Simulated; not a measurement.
Crystal: RbCl.

```xyz
2
Lattice="3.9360 0.0000 0.0000 0.0000 3.9360 0.0000 0.0000 0.0000 3.9360" Properties=species:S:1:pos:R:3 pbc="T T T"
Rb    0.0000    0.0000    0.0000
Cl    1.9680    1.9680    1.9680
```

Measurements of this composition are mostly on another form, of space group No. 225.

Base run:

| Item | Value |
| --- | --- |
| Program | unnamed code |
| Functional | RPBE |
| Potentials or basis | built-in PAW |
| Cutoff | 420 eV (not typed: the program's choice for these potentials) |
| k mesh | 7 × 7 × 7 |
| Occupations | fermi-dirac, width 0.05 eV |
| Spin | no spin polarisation |

Its results: band gap on the k mesh 5.32 eV, indirect (least direct gap 5.39 eV); pressure 2.8 GPa.

Q: After a change of settings the same cell gave: band gap on the k mesh 4.99 eV, indirect (least direct gap 5.06 eV); pressure 0.9 GPa. Which change was it?
A. functional from RPBE to revPBE
B. functional from RPBE to BLYP
C. functional from RPBE to PBEsol
D. functional from RPBE to PBE

A: D.

PBE binds more tightly than RPBE, so the same cell stands under less pressure.

Caveats: the PAW data sets come from PBE, with cores solved anew for the run's functional, which leaves a small shift of forces and pressure (some runs).

Run times: 7 timed runs behind this (inputs of 2 atoms) needed 1.3 to 2.8 s of wall time each (median 1.4 s), on 2 threads of Arm Neoverse V2. Among them: revPBE band structure, 1.3 s; PBEsol band structure, 1.3 s; PBE band structure, 1.6 s; BLYP band structure, 1.6 s. Each time covers all that its run computed. The hosts were shared, so the times are rough. The program was a development build.
